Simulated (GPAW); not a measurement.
Sr:

```
Sr
1.0
    -2.43500    2.43500    2.43500
     2.43500   -2.43500    2.43500
     2.43500    2.43500   -2.43500
Sr
1
Cartesian
  0.0000 0.0000 0.0000
```

This isn't the form of Sr at room conditions, which is fcc.

```yaml
Program: GPAW 26.7.0
Task: relaxation of cell and atoms
Functional: TASK
Potentials_or_basis: GPAW PAW data sets (gpaw-data 1.2.1)
Cutoff: 600 eV
Basis: pw
k_mesh: 6 × 6 × 6
Occupations: fermi-dirac, width 0.05 eV
Spin: no spin polarisation
```

At the start: pressure 2.7 GPa; volume 57.75 Å³/atom.

Task: How do energy, volume and symmetry change on relaxing?

Result: Over 3 steps the energy falls by 106.3 meV/atom and the volume is 71.88 Å³/atom (+24.5 %); space group Im-3m (No. 229, to 0.05 Å).

Step by step:
```csv
step,energy change (eV),largest force (eV/Å),pressure (GPa),volume (Å³)
1,0.0000,0.0000,2.67,57.75
2,-0.0357,0.0000,2.08,60.18
3,-0.1063,0.0000,0.00,71.88
```

Final structure:
```
Sr
1.0
    -2.61925    2.61925    2.61925
     2.61925   -2.61925    2.61925
     2.61925    2.61925   -2.61925
Sr
1
Cartesian
  0.0000 0.0000 0.0000
```

Caveat: the real-space grid changes only in steps as the cell moves; the volume moved by over 15 % at a fixed basis, so the end points are rough; the PAW data sets were made with another functional, which shifts forces and pressure a little; the volume moved by +24 % from the deposited cell, more than functionals usually miss.

Cost: the TASK cell relaxation behind this took 79 s on one thread of Arm Neoverse V2. The host was shared, so the time is rough.
